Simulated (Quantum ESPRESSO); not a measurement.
# NbW (Cmmm) in Quantum ESPRESSO: single point with PBE

Aim: the single point of NbW with PBE.

All numbers are computed with Quantum ESPRESSO 7.5; they aren't measurements. Logs are shortened: lines on timing, memory, paths and dates and some standing lists are left out, and cuts for length are marked.

### 1 The crystal as given

It takes space group Cmmm (No. 65, orthorhombic). The conventional cell has a = 3.235 Å, b = 4.547 Å, c = 4.598 Å, α = 90.00°, β = 90.00°, γ = 90.00°. W (site symmetry mmm) is surrounded by 4 W at 2.79 Å and 4 Nb at 2.81 Å. Nb (site symmetry mmm) is surrounded by 4 Nb at 2.79 Å and 4 W at 2.81 Å.

The cell comes from a database or a generator and needn't be the stable form of this composition.

### 2 Single point, PBE

run.py reads:

```python
import numpy as np
from ase.calculators.espresso import Espresso, EspressoProfile
from ase.io import read

atoms = read('NbW.cif')

input_data = {
    'control': {'calculation': 'scf', 'prefix': 'pwscf', 'outdir': './tmp', 'tprnfor': True, 'tstress': True, 'disk_io': 'nowf'},
    'system': {'ecutwfc': 55.0, 'ecutrho': 440.0, 'nbnd': 21, 'occupations': 'smearing', 'smearing': 'fd', 'degauss': 0.00367493},
    'electrons': {'conv_thr': 4e-10, 'electron_maxstep': 120, 'mixing_beta': 0.5},
}
pseudopotentials = {'W': 'W_pbe_v1.2.uspp.F.UPF', 'Nb': 'Nb.pbe-spn-kjpaw_psl.0.3.0.UPF'}
profile = EspressoProfile(command='pw.x', pseudo_dir='pseudo')
dft = Espresso(profile=profile, input_data=input_data, pseudopotentials=pseudopotentials, kpts=(10, 10, 6), koffset=(0, 0, 0))
atoms.calc = dft

print(f'energy {atoms.get_potential_energy():.8f} eV')
print('forces (eV/A)')
print(np.round(atoms.get_forces(), 6))
print('stress (eV/A^3, Voigt)')
print(np.round(atoms.get_stress(), 8))
print(f'Fermi level {dft.get_fermi_level():.4f} eV')
```

NbW.cif reads:

```cif
data_NbW
_cell_length_a 2.79024309
_cell_length_b 2.79024309
_cell_length_c 4.59849466
_cell_angle_alpha 90.00000000
_cell_angle_beta 90.00000000
_cell_angle_gamma 109.14487325
_space_group_name_H-M_alt 'P1'
_space_group_name_Hall 'P 1'
_space_group_IT_number 1
loop_
_space_group_symop_operation_xyz
'x,y,z'
loop_
_atom_site_label
_atom_site_type_symbol
_atom_site_symmetry_multiplicity
_atom_site_Wyckoff_symbol
_atom_site_fract_x
_atom_site_fract_y
_atom_site_fract_z
_atom_site_occupancy
W1 W 1 a 0.5000000000 0.5000000000 0.5000000000 1
Nb1 Nb 1 a 0.0000000000 0.0000000000 0.0000000000 1
```

Potentials or basis: SSSP 1.3 efficiency PBE.

Command:

```bash
$ OMP_NUM_THREADS=1 python run.py
```

Output:

```text
energy -6713.28408532 eV
forces (eV/A)
[[0. 0. 0.]
 [0. 0. 0.]]
stress (eV/A^3, Voigt)
[-0.00359183 -0.00254513 -0.00371854 -0.         -0.          0.00150761]
Fermi level 19.8388 eV
```

espresso.pwi:

```text
&CONTROL
   calculation      = 'scf'
   tstress          = .true.
   tprnfor          = .true.
   outdir           = './tmp'
   prefix           = 'pwscf'
   disk_io          = 'nowf'
   pseudo_dir       = 'pseudo'
/
&SYSTEM
   nbnd             = 21
   ecutwfc          = 55.0
   ecutrho          = 440.0
   occupations      = 'smearing'
   degauss          = 0.00367493
   smearing         = 'fd'
   ntyp             = 2
   nat              = 2
   ibrav            = 0
/
&ELECTRONS
   electron_maxstep = 120
   conv_thr         = 4e-10
   mixing_beta      = 0.5
/
&IONS
/
&CELL
/
&FCP
/
&RISM
/
ATOMIC_SPECIES
W 183.84 W_pbe_v1.2.uspp.F.UPF
Nb 92.90637 Nb.pbe-spn-kjpaw_psl.0.3.0.UPF

K_POINTS automatic
10 10 6  0 0 0

CELL_PARAMETERS angstrom
2.79024309000000 0.00000000000000 0.00000000000000
-0.91508217853762 2.63592130152165 0.00000000000000
0.00000000000000 0.00000000000000 4.59849466000000

ATOMIC_POSITIONS angstrom
W 0.9375804557 1.3179606508 2.2992473300  
Nb 0.0000000000 0.0000000000 0.0000000000
```

espresso.pwo:

```text
This program is part of the open-source Quantum ESPRESSO suite
     for quantum simulation of materials; please cite
         "P. Giannozzi et al., J. Phys.:Condens. Matter 21 395502 (2009);
         "P. Giannozzi et al., J. Phys.:Condens. Matter 29 465901 (2017);
         "P. Giannozzi et al., J. Chem. Phys. 152 154105 (2020);
     in publications or presentations arising from this work. More details at

Warning: card &CELL ignored
Warning: card &FCP ignored
Warning: card &RISM ignored

     file Nb.pbe-spn-kjpaw_psl.0.3.0.UPF: wavefunction(s)  4S 4P renormalized
     Message from routine setup:
     using ibrav=0 with symmetry is DISCOURAGED, use correct ibrav instead

     G-vector sticks info
     --------------------
     sticks:   dense  smooth     PW     G-vecs:    dense   smooth      PW
     Sum         917     467    155                35631    12631    2393

     Using Slab Decomposition

     bravais-lattice index     =            0
     lattice parameter (alat)  =       5.2728  a.u.
     unit-cell volume          =     228.2374 (a.u.)^3
     number of atoms/cell      =            2
     number of atomic types    =            2
     number of electrons       =        27.00
     number of Kohn-Sham states=           21
     kinetic-energy cutoff     =      55.0000  Ry
     charge density cutoff     =     440.0000  Ry
     scf convergence threshold =      4.0E-10
     mixing beta               =       0.5000
     number of iterations used =            8  plain     mixing
     Exchange-correlation= SLA  PW   PBX  PBC
                           (   1   4   3   4   0   0   0)

     celldm(1)=   5.272795  celldm(2)=   0.000000  celldm(3)=   0.000000
     celldm(4)=   0.000000  celldm(5)=   0.000000  celldm(6)=   0.000000

     crystal axes: (cart. coord. in units of alat)
               a(1) = (   1.000000   0.000000   0.000000 )
               a(2) = (  -0.327958   0.944692   0.000000 )
               a(3) = (   0.000000   0.000000   1.648062 )

     reciprocal axes: (cart. coord. in units 2 pi/alat)
               b(1) = (  1.000000  0.347158 -0.000000 )
               b(2) = (  0.000000  1.058546  0.000000 )
               b(3) = (  0.000000 -0.000000  0.606773 )

     PseudoPot. # 1 for W  read from file:
     W_pbe_v1.2.uspp.F.UPF
     Pseudo is Ultrasoft + core correction, Zval = 14.0
     Generated by new atomic code, or converted to UPF format
     Using radial grid of  923 points,  8 beta functions with:
                l(1) =   0
                l(2) =   0
                l(3) =   0
                l(4) =   1
                l(5) =   1
                l(6) =   2
                l(7) =   2
                l(8) =   3
     Q(r) pseudized with  6 coefficients,  rinner =    1.350   1.350   1.350
                                                       1.350   1.350   1.350
                                                       1.350

     PseudoPot. # 2 for Nb read from file:
     Nb.pbe-spn-kjpaw_psl.0.3.0.UPF
     Pseudo is Projector augmented-wave + core cor, Zval = 13.0
     Generated using "atomic" code by A. Dal Corso  v.5.0.99 svn rev. 10869
     Shape of augmentation charge: PSQ
     Using radial grid of 1227 points,  6 beta functions with:
                l(1) =   0
                l(2) =   0
                l(3) =   1
                l(4) =   1
                l(5) =   2
                l(6) =   2
     Q(r) pseudized with 0 coefficients

     atomic species   valence    mass     pseudopotential
     W                14.00   183.84000     W ( 1.00)
     Nb               13.00    92.90637     Nb( 1.00)

      4 Sym. Ops., with inversion, found

   Cartesian axes

     site n.     atom                  positions (alat units)
         1        W      tau(   1) = (   0.3360211   0.4723462   0.8240312  )
         2        Nb     tau(   2) = (   0.0000000   0.0000000   0.0000000  )

     number of k points=   208  Fermi-Dirac smearing, width (Ry)=  0.0037

     Number of k-points >= 100: set verbosity='high' to print them.

     Dense  grid:    35631 G-vectors     FFT dimensions: (  36,  36,  60)

     Smooth grid:    12631 G-vectors     FFT dimensions: (  25,  25,  45)

     Initial potential from superposition of free atoms

     starting charge      26.8975, renormalised to      27.0000

     negative rho (up, down):  6.383E-02 0.000E+00
     Starting wfcs are   23 randomized atomic wfcs

     Self-consistent Calculation

     iteration #  1     ecut=    55.00 Ry     beta= 0.50
     Davidson diagonalization with overlap
     ethr =  1.00E-02,  avg # of iterations =  3.1

     negative rho (up, down):  6.612E-02 0.000E+00

     total energy              =    -493.27858983 Ry
     estimated scf accuracy    <       0.33967497 Ry

     iteration #  2     ecut=    55.00 Ry     beta= 0.50
     Davidson diagonalization with overlap
     ethr =  1.26E-03,  avg # of iterations =  2.4

     negative rho (up, down):  6.600E-02 0.000E+00

     total energy              =    -493.18015151 Ry
     estimated scf accuracy    <       1.84444641 Ry

     iteration #  3     ecut=    55.00 Ry     beta= 0.50
     Davidson diagonalization with overlap
     ethr =  1.26E-03,  avg # of iterations =  2.0

     negative rho (up, down):  6.766E-02 0.000E+00

     total energy              =    -493.41448359 Ry
     estimated scf accuracy    <       0.02669203 Ry

     iteration #  4     ecut=    55.00 Ry     beta= 0.50
     Davidson diagonalization with overlap
     ethr =  9.89E-05,  avg # of iterations =  1.5

     negative rho (up, down):  6.841E-02 0.000E+00

     total energy              =    -493.41723950 Ry
     estimated scf accuracy    <       0.00057110 Ry

     iteration #  5     ecut=    55.00 Ry     beta= 0.50
     Davidson diagonalization with overlap
     ethr =  2.12E-06,  avg # of iterations =  3.8

     negative rho (up, down):  6.843E-02 0.000E+00

     total energy              =    -493.41731628 Ry
     estimated scf accuracy    <       0.00003634 Ry

     iteration #  6     ecut=    55.00 Ry     beta= 0.50
     Davidson diagonalization with overlap
     ethr =  1.35E-07,  avg # of iterations =  2.1

     negative rho (up, down):  6.835E-02 0.000E+00

     total energy              =    -493.41732195 Ry
     estimated scf accuracy    <       0.00000092 Ry

     iteration #  7     ecut=    55.00 Ry     beta= 0.50
     Davidson diagonalization with overlap
     ethr =  3.40E-09,  avg # of iterations =  3.9

     negative rho (up, down):  6.832E-02 0.000E+00

     total energy              =    -493.41732256 Ry
     estimated scf accuracy    <       0.00000012 Ry

     iteration #  8     ecut=    55.00 Ry     beta= 0.50
     Davidson diagonalization with overlap
     ethr =  4.47E-10,  avg # of iterations =  1.3

     negative rho (up, down):  6.829E-02 0.000E+00

     total energy              =    -493.41732257 Ry
     estimated scf accuracy    <       0.00000001 Ry

     iteration #  9     ecut=    55.00 Ry     beta= 0.50
     Davidson diagonalization with overlap
     ethr =  4.43E-11,  avg # of iterations =  2.1

     negative rho (up, down):  6.829E-02 0.000E+00

     total energy              =    -493.41732258 Ry
     estimated scf accuracy    <          8.1E-10 Ry

     iteration # 10     ecut=    55.00 Ry     beta= 0.50
     Davidson diagonalization with overlap
     ethr =  3.02E-12,  avg # of iterations =  2.1

     negative rho (up, down):  6.829E-02 0.000E+00

     End of self-consistent calculation

     Number of k-points >= 100: set verbosity='high' to print the bands.

     the Fermi energy is    19.8388 ev

!    total energy              =    -493.41732258 Ry
     estimated scf accuracy    <          4.8E-11 Ry
     smearing contrib. (-TS)   =      -0.00095880 Ry
     internal energy E=F+TS    =    -493.41636378 Ry

     The total energy is F=E-TS. E is the sum of the following terms:
     one-electron contribution =     -28.50291769 Ry
     hartree contribution      =      30.94013414 Ry
     xc contribution           =     -70.18606620 Ry
     ewald contribution        =    -217.17596525 Ry
     one-center paw contrib.   =    -208.49154879 Ry

     convergence has been achieved in  10 iterations

     negative rho (up, down):  6.829E-02 0.000E+00

     Forces acting on atoms (cartesian axes, Ry/au):

     atom    1 type  1   force =     0.00000000    0.00000000    0.00000000
     atom    2 type  2   force =     0.00000000    0.00000000    0.00000000

     Total force =     0.000000     Total SCF correction =     0.000000

     Computing stress (Cartesian axis) and pressure

     negative rho (up, down):  6.829E-02 0.000E+00
          total   stress  (Ry/bohr**3)                   (kbar)     P=        5.26
   0.00003912  -0.00001642   0.00000000            5.75       -2.42        0.00
  -0.00001642   0.00002772   0.00000000           -2.42        4.08        0.00
   0.00000000   0.00000000   0.00004050            0.00        0.00        5.96

=------------------------------------------------------------------------------=
   JOB DONE.
=------------------------------------------------------------------------------=
```

Wall time 1.9 min (1 thread of Arm Neoverse V1, shared host); peak memory 0.38 GiB.

What came out:

- Free energy: -6713.2847 eV
- Pressure: 0.5 GPa
- Band gap on the k mesh: none (metal or under the smearing width)

Levels at points of the mesh, in eV from the Fermi level:
```tsv
k point	band 10	band 11	band 12	band 13	band 14	band 15	band 16	band 17	band 18	band 19
(0.00, 0.00, 0.00)	-4.41	-2.32	-0.07	-0.04	0.02	1.80	2.87	3.01	3.48	4.14
(0.00, 0.00, -0.50)	-4.25	-1.71	-0.93	-0.87	-0.42	2.19	2.31	2.86	3.01	3.01
(0.00, -0.50, 0.00)	-2.69	-2.11	-1.82	-0.96	-0.85	2.46	3.15	3.52	4.36	7.52
(0.00, -0.50, -0.50)	-4.27	-2.41	-2.01	1.47	2.27	3.02	3.03	3.85	4.16	6.48
(-0.50, 0.00, 0.00)	-2.69	-2.11	-1.82	-0.96	-0.85	2.46	3.15	3.52	4.36	7.52
(-0.50, 0.00, -0.50)	-4.27	-2.41	-2.01	1.47	2.27	3.02	3.03	3.85	4.16	6.48
(-0.50, -0.50, 0.00)	-4.38	-4.30	-2.21	1.91	3.03	3.86	5.64	5.75	5.75	6.76
(-0.50, -0.50, -0.50)	-3.13	-2.45	-2.23	0.16	0.71	0.84	1.82	5.95	6.53	7.48
```
